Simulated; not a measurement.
# SnS (Fm-3m): further runs

The runs below take SnS through relaxation of cell and atoms, with PBEsol.

Program: an electronic-structure code. These are calculated values, not measurements. Logs are shortened: lines on timing, memory, paths and dates and some standing lists are left out, and cuts for length are marked.

## (1) The crystal as given

The structure is cubic, space group Fm-3m (No. 225). Conventional cell: a = 5.800 Å, b = 5.800 Å, c = 5.800 Å, α = 90.00°, β = 90.00°, γ = 90.00°. Around Sn (site symmetry m-3m) lie 6 S at 2.90 Å. S (site symmetry m-3m) has 6 Sn at 2.90 Å as nearest neighbours.

Measurements of this composition are mostly on another form, of space group No. 62.

## (2) Relaxation of cell and atoms, PBEsol

input.yaml reads:

```yaml
crystal:
  lattice:
    - [0.0, 2.9, 2.9]
    - [2.9, 0.0, 2.9]
    - [2.9, 2.9, 0.0]
  atoms:
    - { symbol: Sn, position: [0.5, 0.5, 0.5] }
    - { symbol: S, position: [0.0, 0.0, 0.0] }
kpoints:
  mp_grid: { grid: [8, 8, 8] }
scf:
  occupations: { method: fermi_dirac, width: 0.05 }
hamiltonian:
  xc: pbesol
  pseudopotentials: { kind: all_electron, lapw: { basis_error: 0.001 } }
output:
  forces: true
  stress: true
relax:
  f_tol: 0.02
  max_steps: 60
  cell: {}
```

Potentials or basis: all-electron LAPW, scalar-relativistic.

On the command line:

```
$ dft run input.yaml --threads 1 --pin off --max-ram 3072MiB --backend cpu --events-out ev --progress --plain --runs-dir out
```

Log:

```text
Warning: RAYON_NUM_THREADS=1 ignored (pool sized by the plan → 1); use --threads N
The last accepted step is kept in <dir> (removed where the run ends without a failure and the disk answers)
LAPW: plane waves up to 7.128 Å⁻¹, error target 1.0e-3 eV per atom; small_component_spin mean_spin; S in spheres of 1.247 Å, 14 of its electrons in bands, Dirac shells []; Sn in spheres of 1.566 Å, 22 of its electrons in bands, Dirac shells [] (how accurate: hamiltonian.pseudopotentials.lapw.basis_error, Limitations)
Engine: dft, aarch64-unknown-linux-gnu
Pseudopotentials: kind: all_electron
Pseudopotential: Sn, LAPW, valence charge 22, lapw/all_electron/scalar/gaussian/Sn, Koelling and Harmon's equation, gaussian nucleus
Pseudopotential: S, LAPW, valence charge 14, lapw/all_electron/scalar/gaussian/S, Koelling and Harmon's equation, gaussian nucleus
Functional definition: PBEsol
  exchange = pbesol_x
  correlation = pbesol_c
Crystal: 2 atoms, lattice volume = 48.778 Å³
Basis set: ecut = 193.56447805123787 eV, 307 PW (Γ), exchange–correlation at level 2
Bands: 22, of which v1, the nominal top of the filled ones, is band 18 counted from 1 (17 counted from 0)
Symmetry: 48 space group operations
Space group: Fm-3m (ITA 225), of the structure as read, at distance tolerance 3.7e-5 Å
k-points: 29 of 512
Non-local potential: Sn, projectors of the file, none
Non-local potential: S, projectors of the file, none
Initial density: superposition of atomic densities (chi_scale 0.1, normalization cell, long waves kept (reshape's long-wave potential 0.00 eV rms))
Initial wavefunctions: plane waves of lowest kinetic energy (no species holds an atomic orbital)
Functional: x = pbesol(κ = 0.804, μ = 0.12345679012345678), c = pbesol(β = 0.046)
iter 1 solved again at ethr=2.46e-3 eV; its pass at ethr=1.00e-1 eV (dr2=8.87e-1 eV) is discarded
SCF iter   1: F=—  HF=-178861.725938 eV  |F-HF|=—  |Δ(HF+E_count)|=         —  Δρ=2.87e-2  dr2=8.87e-1  ethr=2.46e-3  ⟨swp⟩=2.0  Hψ=4187  notcnv=0
preconditioner: auto → none  [insulator: Δε(μ)=0.459 eV  Ē_g=17.228 eV  σ=0.050 eV  W_gap=0.98  n_scr=14 (ndim 8)  ℏωp=23.8 eV  f_vac=0.003  D(μ)=0.01/eV (n_scr^D=0)  ε∞_Penn≈2.9]
iter 2 solved again at ethr=1.69e-4 eV; its pass at ethr=2.46e-3 eV (dr2=6.08e-2 eV) is discarded
SCF iter   2: F=—  HF=-178861.481170 eV  |F-HF|=—  |Δ(HF+E_count)|=   2.45e-1  Δρ=9.85e-3  dr2=6.09e-2  ethr=1.69e-4  ⟨swp⟩=2.0  Hψ=3415  notcnv=0
SCF iter   3: F=—  HF=-178861.430201 eV  |F-HF|=—  |Δ(HF+E_count)|=   5.10e-2  Δρ=4.02e-3  dr2=1.02e-2  ethr=1.69e-4  ⟨swp⟩=2.3  Hψ=2038  notcnv=0
SCF iter   4: F=—  HF=-178861.429649 eV  |F-HF|=—  |Δ(HF+E_count)|=   5.52e-4  Δρ=4.23e-4  dr2=7.42e-5  ethr=2.82e-5  ⟨swp⟩=2.0  Hψ=1916  notcnv=0
SCF iter   5: F=—  HF=-178861.429579 eV  |F-HF|=—  |Δ(HF+E_count)|=   6.98e-5  Δρ=1.15e-4  dr2=7.83e-6  ethr=2.06e-7  ⟨swp⟩=2.2  Hψ=1921  notcnv=0
SCF iter   6: F=—  HF=-178861.429578 eV  |F-HF|=—  |Δ(HF+E_count)|=   8.53e-7  Δρ=2.67e-5  dr2=6.12e-7  ethr=2.17e-8  ⟨swp⟩=2.5  Hψ=1933  notcnv=0
SCF iter   7: F=-178861.429579 eV  HF=-178861.429579 eV  |F-HF|=9.31e-10  |Δ(HF+E_count)|=   2.49e-8  Δρ=3.77e-6  dr2=8.22e-9  ethr=1.70e-9  ⟨swp⟩=2.0  Hψ=1917  notcnv=0
SCF 1 converged in 7 iterations: F = -178861.429579 eV  dr2 = 8.22e-9
relax step   1: F+E_penalty+E_count = -178861.42957852 eV  Δ(F+E_penalty+E_count) = +0.000e0 eV  max|allowed force component| = 5.423e-31 eV/Å  Δτ_max = 0.0000 Å  P = -1.805 GPa  Ω = 48.778 Å³  (7 SCF iters, accepted)
Crystal: 2 atoms, lattice volume = 46.453 Å³
Basis set: ecut = 199.9697976078543 eV, 307 PW (Γ), exchange–correlation at level 2
Initial density: handed on by an earlier stage of this run
Initial wavefunctions: those handed on with the density
iter 1 solved again at ethr=8.61e-6 eV; its pass at ethr=1.00e-1 eV (dr2=3.10e-3 eV) is discarded
SCF iter   1: F=—  HF=-178861.436628 eV  |F-HF|=—  |Δ(HF+E_count)|=         —  Δρ=1.79e-3  dr2=3.13e-3  ethr=8.61e-6  ⟨swp⟩=3.3  Hψ=3262  notcnv=0
preconditioner: auto → none  [insulator: Δε(μ)=0.723 eV  Ē_g=17.672 eV  σ=0.050 eV  W_gap=1.00  n_scr=14 (ndim 8)  ℏωp=24.4 eV  f_vac=0.021  D(μ)=0.00/eV (n_scr^D=0)  ε∞_Penn≈2.9]
iter 2 solved again at ethr=7.59e-7 eV; its pass at ethr=8.61e-6 eV (dr2=2.73e-4 eV) is discarded
SCF iter   2: F=—  HF=-178861.435702 eV  |F-HF|=—  |Δ(HF+E_count)|=   9.26e-4  Δρ=6.16e-4  dr2=2.74e-4  ethr=7.59e-7  ⟨swp⟩=2.0  Hψ=3209  notcnv=0
SCF iter   3: F=—  HF=-178861.435532 eV  |F-HF|=—  |Δ(HF+E_count)|=   1.70e-4  Δρ=2.62e-4  dr2=5.49e-5  ethr=7.59e-7  ⟨swp⟩=2.1  Hψ=1905  notcnv=0
SCF iter   4: F=—  HF=-178861.435526 eV  |F-HF|=—  |Δ(HF+E_count)|=   6.01e-6  Δρ=4.51e-5  dr2=1.58e-6  ethr=1.52e-7  ⟨swp⟩=2.0  Hψ=1903  notcnv=0
SCF iter   5: F=-178861.435526 eV  HF=-178861.435526 eV  |F-HF|=8.59e-9  |Δ(HF+E_count)|=   2.55e-7  Δρ=4.87e-6  dr2=1.77e-8  ethr=4.39e-9  ⟨swp⟩=2.1  Hψ=1906  notcnv=0
SCF 2 converged in 5 iterations: F = -178861.435526 eV  dr2 = 1.77e-8
relax step   2: F+E_penalty+E_count = -178861.43552619 eV  Δ(F+E_penalty+E_count) = -5.948e-3 eV  max|allowed force component| = 2.465e-31 eV/Å  Δτ_max = 0.0000 Å  P = +1.106 GPa  Ω = 46.453 Å³  (5 SCF iters, accepted)
Crystal: 2 atoms, lattice volume = 47.310 Å³
Basis set: ecut = 197.54900893357552 eV, 307 PW (Γ), exchange–correlation at level 2
iter 1 solved again at ethr=1.05e-6 eV; its pass at ethr=1.00e-1 eV (dr2=3.78e-4 eV) is discarded
SCF iter   1: F=—  HF=-178861.438440 eV  |F-HF|=—  |Δ(HF+E_count)|=         —  Δρ=6.45e-4  dr2=4.19e-4  ethr=1.05e-6  ⟨swp⟩=4.0  Hψ=3320  notcnv=0
preconditioner: auto → none  [insulator: Δε(μ)=0.694 eV  Ē_g=17.574 eV  σ=0.050 eV  W_gap=1.00  n_scr=14 (ndim 8)  ℏωp=24.1 eV  f_vac=0.029  D(μ)=0.00/eV (n_scr^D=0)  ε∞_Penn≈2.9]
SCF iter   2: F=—  HF=-178861.438321 eV  |F-HF|=—  |Δ(HF+E_count)|=   1.20e-4  Δρ=2.26e-4  dr2=3.81e-5  ethr=1.05e-6  ⟨swp⟩=2.0  Hψ=1913  notcnv=0
SCF iter   3: F=—  HF=-178861.438297 eV  |F-HF|=—  |Δ(HF+E_count)|=   2.35e-5  Δρ=9.58e-5  dr2=7.51e-6  ethr=1.06e-7  ⟨swp⟩=2.0  Hψ=1913  notcnv=0
iter 4 solved again at ethr=5.62e-10 eV; its pass at ethr=2.09e-8 eV (dr2=2.02e-7 eV) is discarded
SCF iter   4: F=—  HF=-178861.438297 eV  |F-HF|=—  |Δ(HF+E_count)|=   6.89e-7  Δρ=1.59e-5  dr2=2.02e-7  ethr=5.62e-10  ⟨swp⟩=2.0  Hψ=3218  notcnv=0
SCF iter   5: F=-178861.438297 eV  HF=-178861.438297 eV  |F-HF|=1.57e-9  |Δ(HF+E_count)|=   3.92e-8  Δρ=1.79e-6  dr2=2.46e-9  ethr=5.61e-10  ⟨swp⟩=2.1  Hψ=1914  notcnv=0
SCF 3 converged in 5 iterations: F = -178861.438297 eV  dr2 = 2.46e-9
relax step   3: F+E_penalty+E_count = -178861.43829667 eV  Δ(F+E_penalty+E_count) = -2.770e-3 eV  max|allowed force component| = 1.742e-30 eV/Å  Δτ_max = 0.0000 Å  P = -0.052 GPa  Ω = 47.310 Å³  (5 SCF iters, accepted)
Crystal: 2 atoms, lattice volume = 47.271 Å³
Basis set: ecut = 197.6571567164044 eV, 307 PW (Γ), exchange–correlation at level 2
iter 1 solved again at ethr=2.03e-9 eV; its pass at ethr=1.00e-1 eV (dr2=7.31e-7 eV) is discarded
SCF iter   1: F=—  HF=-178861.438303 eV  |F-HF|=—  |Δ(HF+E_count)|=         —  Δρ=2.84e-5  dr2=8.16e-7  ethr=2.03e-9  ⟨swp⟩=4.3  Hψ=3331  notcnv=0
preconditioner: auto → none  [insulator: Δε(μ)=0.697 eV  Ē_g=17.587 eV  σ=0.050 eV  W_gap=1.00  n_scr=14 (ndim 8)  ℏωp=24.2 eV  f_vac=0.029  D(μ)=0.00/eV (n_scr^D=0)  ε∞_Penn≈2.9]
iter 2 solved again at ethr=2.02e-10 eV; its pass at ethr=2.03e-9 eV (dr2=7.27e-8 eV) is discarded
SCF iter   2: F=—  HF=-178861.438303 eV  |F-HF|=—  |Δ(HF+E_count)|=   2.24e-7  Δρ=9.85e-6  dr2=7.29e-8  ethr=2.02e-10  ⟨swp⟩=2.0  Hψ=3220  notcnv=0
SCF iter   3: F=-178861.438303 eV  HF=-178861.438303 eV  |F-HF|=4.02e-9  |Δ(HF+E_count)|=   4.90e-8  Δρ=3.89e-6  dr2=1.23e-8  ethr=2.02e-10  ⟨swp⟩=2.0  Hψ=1913  notcnv=0
SCF 4 converged in 3 iterations: F = -178861.438303 eV  dr2 = 1.23e-8
relax step   4: F+E_penalty+E_count = -178861.43830308 eV  Δ(F+E_penalty+E_count) = -6.416e-6 eV  max|allowed force component| = 3.123e-31 eV/Å  Δτ_max = 0.0000 Å  P = -0.001 GPa  Ω = 47.271 Å³  (3 SCF iters, accepted)
iter 1 solved again at ethr=3.43e-11 eV; its pass at ethr=1.00e-1 eV (dr2=1.23e-8 eV) is discarded
SCF iter   1: F=—  HF=-178861.438304 eV  |F-HF|=—  |Δ(HF+E_count)|=         —  Δρ=3.89e-6  dr2=1.23e-8  ethr=3.43e-11  ⟨swp⟩=3.2  Hψ=3107  notcnv=0
preconditioner: auto → none  [insulator: Δε(μ)=0.697 eV  Ē_g=17.586 eV  σ=0.050 eV  W_gap=1.00  n_scr=14 (ndim 8)  ℏωp=24.2 eV  f_vac=0.029  D(μ)=0.00/eV (n_scr^D=0)  ε∞_Penn≈2.9]
SCF iter   2: F=-178861.438304 eV  HF=-178861.438304 eV  |F-HF|=1.46e-10  |Δ(HF+E_count)|=   2.42e-8  Δρ=1.64e-6  dr2=1.85e-9  ethr=3.43e-11  ⟨swp⟩=2.0  Hψ=1912  notcnv=0
SCF 5 converged in 2 iterations: F = -178861.438304 eV  dr2 = 1.85e-9
relax step   5: F+E_penalty+E_count = -178861.43830415 eV  Δ(F+E_penalty+E_count) = -1.069e-6 eV  max|allowed force component| = 4.437e-31 eV/Å  Δτ_max = 0.0000 Å  P = -0.001 GPa  Ω = 47.271 Å³  stress off target by 1.39e-3 GPa  SCF on the basis re-selected at this cell (its energy is not comparable with the rows above)  (2 SCF iters)
basis re-selected at this cell: Δ(F+E_penalty+E_count) = -1.069e-6 eV, ΔP = +0.000 GPa vs the last step (what re-selecting the basis moved, after the strain that the cell walked since its last selection, with what the two solves' SCF thresholds leave and, on support functions, any second-order correction that the steps lacked; it is no measure of the basis error at this ecutwfc). This SCF's stress stands 1.39e-3 GPa from its target on what of the cell is left free (relax.cell.stress_tol is 5.00e-2 GPa) and its largest allowed force component is 4.44e-31 eV/Å (relax.f_tol is 2.00e-2 eV/Å): within both
SCF converged after 2 iterations
Free energy (F): -178861.438304 eV
Harris-Foulkes:  -178861.438304 eV  (|F-HF|=1.46e-10)
Internal energy: -178861.438267 eV  (E = F + TS)
E sigma→0 (E₀):  -178861.438286 eV
Entropy (-TS):   -0.000037 eV (-0.019 meV/atom)
Fermi energy:    11.237109 eV
--- Per-component energies (eV) ---
  E_band       = -1961.993731
  E_kinetic    = 187583.047629
  E_xc         = -5102.040668
  E_electrostatic = -361342.445228  (all electrons and nuclei)
  E_smearing   = -0.000037  (= −TS)
  E_closure    = 0.000000  (closes the sum)
  E_atoms      = -178851.961297  (free atoms, spherical and without spin; not in F)
  Σ components = -178861.438304   (vs F -178861.438304, Δ=0.00e0)
  Basis errors (estimates in eV, not in F): energy 3.5e-4 per atom: plane waves 3.3e-4 (1.9e-4 summed), levels above the bands 7.7e-41, relativity 2.9e-8, radial functions 1.9e-5, core shells 1.6e-9; eigenvalues (radial functions only) 2.5e-6; not estimated: angular momenta, meshes, grids; target (lapw.basis_error) 1.0e-3; muffin-tin radii S 1.234 Å, Sn 1.549 Å
--- Forces (eV/Å), atoms counted from 1 ---
  atom   1  Sn     0.00000000    -0.00000000    -0.00000000
  atom   2  S     -0.00000000    -0.00000000     0.00000000
  max |Σ_I F_I| component: 3.49e-31 eV/Å
--- Stress (GPa, compression-positive) ---
       -0.001387      -0.000000      -0.000000
       -0.000000      -0.001387      -0.000000
       -0.000000      -0.000000      -0.001387
  P = ⅓ Tr σ = -0.0014 GPa (-0.014 kbar)
--- Relaxed structure (4 steps of the walk, 4 accepted, 1 SCFs on fresh bases) ---
  F+E_penalty+E_count = -178861.43830415 eV   max|allowed force component| = 4.437e-31 eV/Å   (the final SCF, on the basis selected at the relaxed cell)
  cell:  # Å, volume = 47.2709 Å³
    - [1.9107645123358455e-34, 2.8698193294058214, 2.8698193294058214]
    - [2.8698193294058214, 1.2993198683883753e-33, 2.8698193294058214]
    - [2.8698193294058214, 2.8698193294058214, 1.2738430082238896e-35]
  atoms:
    - { symbol: Sn, position: [0.5, 0.5, 0.5] }
    - { symbol: S, position: [8.30142217408489e-36, -7.609636992911605e-36, -1.0376777717605775e-35] }
```

Wall time 27 s (1 thread of Arm Neoverse N1, shared host); peak memory 0.28 GiB.

What came out:

| Quantity | Value |
| --- | --- |
| Free energy | -178861.4383 eV |
| Relaxed volume | 23.64 Å³/atom |
| Relaxed cell | a = 4.059 Å, b = 4.059 Å, c = 4.059 Å, α = 60.00°, β = 60.00°, γ = 60.00° |
| Space group after relaxing (to 0.05 Å) | Fm-3m (No. 225) |
| Energy gained by relaxing | 4.4 meV/atom |
| Ionic steps | 5 |
| Pressure after relaxing | 0.0 GPa |
| Band gap on the k mesh | 0.70 eV |

Step by step:
```
step  energy change (eV)  largest force (eV/Å)  volume (Å³)
   1              0.0000                0.0000        48.78
   2             -0.0059                0.0000        46.45
   3             -0.0087                0.0000        47.31
   4             -0.0087                0.0000        47.27
   5             -0.0087                0.0000        47.27
```

Final structure:
```
Sn S
1.0
     0.00000    2.86982    2.86982
     2.86982    0.00000    2.86982
     2.86982    2.86982    0.00000
Sn S
1 1
Direct
  0.50000 0.50000 0.50000
  0.00000 0.00000 0.00000
```

Caveat: spin-orbit coupling is left out, which moves the levels of the heavy elements. A k mesh can miss the band edges.

[end of part 1 of 2]
